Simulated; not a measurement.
The system is I.

```
I
1.0
     3.63503   -2.39502    0.00000
     3.63503    2.39502    0.00000
     0.00000    0.00000    9.79344
I
4
Direct
  0.64930 0.35070 0.38440
  0.14930 0.85070 0.11560
  0.35070 0.64930 0.61560
  0.85070 0.14930 0.88440
```

Base run:

- Program: an electronic-structure code
- Functional: PBE
- Potentials or basis: all-electron LAPW, scalar-relativistic
- Cutoff: 253 eV (chosen from the basis error)
- Basis error allowed: 0.002 eV/atom
- k mesh: 7 × 7 × 3
- Occupations: fermi-dirac, width 0.05 eV
- Spin: no spin polarisation

Its results: band gap on the k mesh 1.34 eV, indirect (least direct gap 1.43 eV); pressure 1.8 GPa; largest force 0.854 eV/Å.

Task: The run is repeated on the same cell with these changes: functional from PBE to r2SCAN. What comes out?

Result: Band gap on the k mesh 1.60 eV, indirect (least direct gap 1.69 eV); pressure 1.2 GPa; largest force 0.635 eV/Å.

r2SCAN gives the wider gap, since meta-GGAs in the generalised Kohn-Sham scheme recover part of the derivative discontinuity.

Caveats: spin-orbit coupling is left out, which moves the levels of the heavy elements.

A k mesh can miss the band edges.

Wall-clock times with 4 atoms in the input: PBE band structure, 43 s; r2SCAN band structure, 47 s. They ran on 2 threads of Arm Neoverse V2. The times give a sense of scale, and aren't a controlled comparison. The hosts were shared, and the program was a development build.
